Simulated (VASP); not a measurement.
P2W under changes of volume

One of the cells (14.893 Å³/atom); the others are scaled copies at fixed shape and fractional positions:

```
CELL_PARAMETERS angstrom
4.27815 -1.59449 0.00000
4.27815 1.59449 0.00000
-3.68559 0.00000 6.54968
ATOMIC_POSITIONS crystal
W 0.15820 0.15820 0.70650
W 0.84180 0.84180 0.29350
P 0.40120 0.40120 0.60320
P 0.59880 0.59880 0.39680
P 0.86200 0.86200 0.97590
P 0.13800 0.13800 0.02410
```

* Program: VASP 6.6.1
* Functional: PBE
* Potentials or basis: VASP PAW PBE potentials, release 64 (W_sv, P)
* Cutoff: 520 eV
* k mesh: 9 × 9 × 4
* Occupations: fermi-dirac, width 0.05 eV
* Spin: no spin polarisation

```csv
volume (Å³/atom),energy over the lowest point (meV/atom),pressure (GPa),largest force (eV/Å)
13.725,60.55,18.6,0.495
14.017,31.74,13.0,0.360
14.309,?,?,?
14.893,0.00,-0.7,0.157
15.185,4.66,-4.4,0.215
15.477,15.68,-7.7,0.295
```

Question: What does the run at 14.309 Å³/atom give?

Answer: Energy over the lowest point 12.70 meV/atom; pressure 7.9 GPa; largest force 0.245 eV/Å.

Worked out: A Birch-Murnaghan fit of order 3 (a polynomial in V^(-2/3)) to the other rows has its minimum at 14.84 Å³/atom with B0 = V·E''(V) = 201 GPa and B' = 4.4 at fixed shape and positions, which overstates the stiffness. It gives 12.69 meV/atom at 14.309 Å³/atom, against the run's 12.70, and -dE/dV = 8.0 GPa, against 7.9.

Energies are extrapolated to zero smearing.

Run times: 6 timed runs behind this (PBE equation of state; inputs of 6 atoms) took 5.4 to 6 min of wall time each (median 5.7 min), on one MPI rank of Intel Xeon Platinum 8259CL (Skylake/Cascade Lake). Launch command: `mpirun -np 1 vasp_std > vasp.out`. The hosts were shared with other jobs, which can slow a run.
